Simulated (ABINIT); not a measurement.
# ScS (Fm-3m) in ABINIT: notebook

One crystal, ScS, is run at these levels: LDA, r2SCAN; tasks: single point.

Program: ABINIT 10.8.3 (patched build). These are calculated values, not measurements. Logs are shortened: lines on timing, memory, paths and dates and some standing lists are left out, and cuts for length are marked. The log counts tension as positive stress, the text compression.

## 1. The crystal as given

The structure is cubic, space group Fm-3m (No. 225). The conventional cell has a = 5.166 Å, b = 5.166 Å, c = 5.166 Å, α = 90.00°, β = 90.00°, γ = 90.00°. Sc (site symmetry m-3m) is surrounded by 6 S at 2.58 Å. Around S (site symmetry m-3m) lie 6 Sc at 2.58 Å.

## 2. Single point, LDA

File run.abi:

```
# Pseudopotentials
pp_dirpath "./"
pseudos "Sc.LDA_PW-JTH.xml, S.LDA_PW-JTH.xml"

# Structure
acell 3.6529136316 3.6529136316 3.6529136316 Angstrom
rprim
     0.0000000000     0.7071067812     0.7071067812
     0.7071067812     0.0000000000     0.7071067812
     0.7071067812     0.7071067812     0.0000000000
ntypat 2
znucl 21 16
natom 2
typat 1 2
xred
     0.5000000000     0.5000000000     0.5000000000
     0.0000000000     0.0000000000     0.0000000000

# Plane-wave basis
ecut 20.0
pawecutdg 40.0

# k points
kptopt 1
ngkpt 4 4 4
nshiftk 1
shiftk 0.0 0.0 0.0

# Exchange and correlation
ixc 7

# Bands and occupations
nband 13
occopt 3
tsmear 0.05 eV

# SCF cycle
nstep 100
tolvrs 1.0e-9

# Output
iomode 3
prtwf 0
prtden 0
prteig 0
prtebands 0
```

Potentials or basis: JTH PAW LDA v2.0.

Command:

```bash
abinit run.abi > log 2>&1
```

run.abo:

```text
.Version 10.8.3 of ABINIT
 Symmetries : space group Fm -3 m (#225); Bravais cF (face-center cubic)
================================================================================
 Values of the parameters that define the memory need of the present run
     intxc =       0    ionmov =       0      iscf =      17    lmnmax =      18
     lnmax =       6     mgfft =      30  mpssoang =       3    mqgrid =    3001
     natom =       2  nloc_mem =       2    nspden =       1   nspinor =       1
    nsppol =       1      nsym =      48    n1xccc =       1    ntypat =       2
    occopt =       3   xclevel =       1
       mpw =        1003          nfft =       27000          nkpt =           8
 PAW method is used; the additional fine FFT grid is defined by:
   mgfftf=        40    nfftf =     64000
================================================================================
================================================================================

--------------------------------------------------------------------------------
------------- Echo of variables that govern the present computation ------------
--------------------------------------------------------------------------------
 -outvars: echo values of preprocessed input variables --------
            acell      6.9030063253E+00  6.9030063253E+00  6.9030063253E+00 Bohr
              amu      4.49559100E+01  3.20660000E+01
             ecut      2.00000000E+01 Hartree
              ixc           7
         kptrlatt        4    0    0      0    4    0      0    0    4
          kptrlen      2.76120253E+01
            natom           2
            nband          13
            ngfft          30      30      30
          ngfftdg          40      40      40
             nkpt           8
            nstep         100
             nsym          48
           ntypat           2
           occopt           3
        pawecutdg      4.00000000E+01 Hartree
           prtden           0
        prtebands           0
           prteig           0
            prtwf           0
            rprim      0.0000000000E+00  7.0710678120E-01  7.0710678120E-01
                       7.0710678120E-01  0.0000000000E+00  7.0710678120E-01
                       7.0710678120E-01  7.0710678120E-01  0.0000000000E+00
          spgroup         225
           tolvrs      1.00000000E-09
           tsmear      1.83746611E-03 Hartree
            typat      1  2
           useylm           1
           xangst      2.5830000000E+00  2.5830000000E+00  2.5830000000E+00
                       0.0000000000E+00  0.0000000000E+00  0.0000000000E+00
            xcart      4.8811625833E+00  4.8811625833E+00  4.8811625833E+00
                       0.0000000000E+00  0.0000000000E+00  0.0000000000E+00
             xred      5.0000000000E-01  5.0000000000E-01  5.0000000000E-01
                       0.0000000000E+00  0.0000000000E+00  0.0000000000E+00
            znucl       21.00000   16.00000

================================================================================

[... 128 lines left out ...]

 cartesian coordinates (angstrom) at end:
    1      2.58300000004228     2.58300000004228     2.58300000004228
    2      0.00000000000000     0.00000000000000     0.00000000000000

 cartesian forces (hartree/bohr) at end:
    1     -0.00000000000000    -0.00000000000000    -0.00000000000000
    2     -0.00000000000000    -0.00000000000000    -0.00000000000000
 frms,max,avg= 0.0000000E+00 0.0000000E+00   0.000E+00  0.000E+00  0.000E+00 h/b

 cartesian forces (eV/Angstrom) at end:
    1     -0.00000000000000    -0.00000000000000    -0.00000000000000
    2     -0.00000000000000    -0.00000000000000    -0.00000000000000
 frms,max,avg= 0.0000000E+00 0.0000000E+00   0.000E+00  0.000E+00  0.000E+00 e/A
 length scales=  6.903006325319  6.903006325319  6.903006325319 bohr
              =  3.652913631600  3.652913631600  3.652913631600 angstroms
 Fermi (or HOMO) energy (hartree) =   0.35742   Average Vxc (hartree)=  -0.40485
 Eigenvalues (hartree) for nkpt=   8  k points:
 kpt#   1, nband= 13, wtk=  0.01563, kpt=  0.0000  0.0000  0.0000 (reduced coord)
  -1.46175   -0.68569   -0.68569   -0.68569   -0.20122    0.26127    0.26127    0.26127
   0.35438    0.35438    0.35438    0.37314    0.37314
      occupation numbers for kpt#   1
   2.00000    2.00000    2.00000    2.00000    2.00000    2.00000    2.00000    2.00000
   1.67940    1.67940    1.67940    0.00038    0.00038
 prteigrs : prtvol=0 or 1, do not print more k-points.

--- !EnergyTerms
iteration_state     : {dtset: 1, }
comment             : Components of total free energy in Hartree
kinetic             :  1.11342048865010E+01
hartree             :  1.14682862199928E+01
xc                  : -6.92656548152902E+00
Ewald energy        : -4.42347530786345E+01
psp_core            :  1.33192463389999E+00
local_psp           : -4.02985164455791E+01
PAW spherical_terms :  9.92107245137476E+00
internal            : -5.76043468139741E+01
'-kT*entropy'       : -6.50526593073402E-04
total_energy        : -5.76049973405671E+01
total_energy_eV     : -1.56751183233288E+03
...

--- !EnergyTermsDC
iteration_state     : {dtset: 1, }
comment             : '"Double-counting" decomposition of free energy'
band_energy         : -5.98752169452629E+00
Ewald energy        : -4.42347530786345E+01
psp_core            :  1.33192463389999E+00
xc_dc               : -1.05458593021938E+01
PAW spherical_terms :  1.83185465126294E+00
internal            : -5.76043547901917E+01
'-kT*entropy'       : -6.50526593073402E-04
total_energy_dc     : -5.76050053167847E+01
total_energy_dc_eV  : -1.56751204937682E+03
...

--- !EnergyTermsWithPAWCore
iteration_state     : {dtset: 1, }
comment             : 'Components of total free energy, including PAW core contributions'
Total energy        : -1.16066352166665E+03
Total energy DC     : -1.16066352964286E+03
Total energy (eV)   : -3.15832633896916E+04
Total energy DC (eV): -3.15832636067356E+04
...

 Cartesian components of stress tensor (hartree/bohr^3)
  sigma(1 1)=  1.38643706E-04  sigma(3 2)=  0.00000000E+00
  sigma(2 2)=  1.38643706E-04  sigma(3 1)=  0.00000000E+00
  sigma(3 3)=  1.38643706E-04  sigma(2 1)=  0.00000000E+00

-Cartesian components of stress tensor (GPa)         [Pressure= -4.0790E+00 GPa]
- sigma(1 1)=  4.07903866E+00  sigma(3 2)=  0.00000000E+00
- sigma(2 2)=  4.07903866E+00  sigma(3 1)=  0.00000000E+00
- sigma(3 3)=  4.07903866E+00  sigma(2 1)=  0.00000000E+00

== END DATASET(S) ==============================================================
================================================================================

 -outvars: echo values of variables after computation  --------
            acell      6.9030063253E+00  6.9030063253E+00  6.9030063253E+00 Bohr
           etotal     -5.7605005317E+01
            fcart     -0.0000000000E+00 -0.0000000000E+00 -0.0000000000E+00
                      -0.0000000000E+00 -0.0000000000E+00 -0.0000000000E+00
            rprim      0.0000000000E+00  7.0710678120E-01  7.0710678120E-01
                       7.0710678120E-01  0.0000000000E+00  7.0710678120E-01
                       7.0710678120E-01  7.0710678120E-01  0.0000000000E+00
           strten      1.3864370617E-04  1.3864370617E-04  1.3864370617E-04
                       0.0000000000E+00  0.0000000000E+00  0.0000000000E+00
           xangst      2.5830000000E+00  2.5830000000E+00  2.5830000000E+00
                       0.0000000000E+00  0.0000000000E+00  0.0000000000E+00
             xred      5.0000000000E-01  5.0000000000E-01  5.0000000000E-01
                       0.0000000000E+00  0.0000000000E+00  0.0000000000E+00
 Calculation completed.
```

Wall time 4.7 s (1 thread of Arm Neoverse V1, shared host); peak memory 0.11 GiB.

What came out:

* Free energy: -1567.5120 eV
* Pressure: -4.1 GPa
* Band gap on the k mesh: none (metal or under the smearing width)
* Valence electrons inside the program's atomic spheres: Sc 9.28; S 3.65

Levels at points of the mesh, in eV from the Fermi level:
```tsv
k point	band 5	band 6	band 7	band 8	band 9	band 10	band 11	band 12
(0.00, 0.00, 0.00)	-15.20	-2.62	-2.62	-2.62	-0.08	-0.08	-0.08	0.43
(0.50, 0.00, 0.00)	-13.74	-7.22	-4.69	-4.69	2.01	2.01	2.29	2.64
(0.50, 0.50, 0.00)	-14.04	-6.04	-3.87	-3.87	-1.97	1.30	2.56	2.56
```

Caveat: the k mesh is coarse (spacing up to 0.53 Å⁻¹), so the values aren't converged.

(Continued in part 2 of 2.)
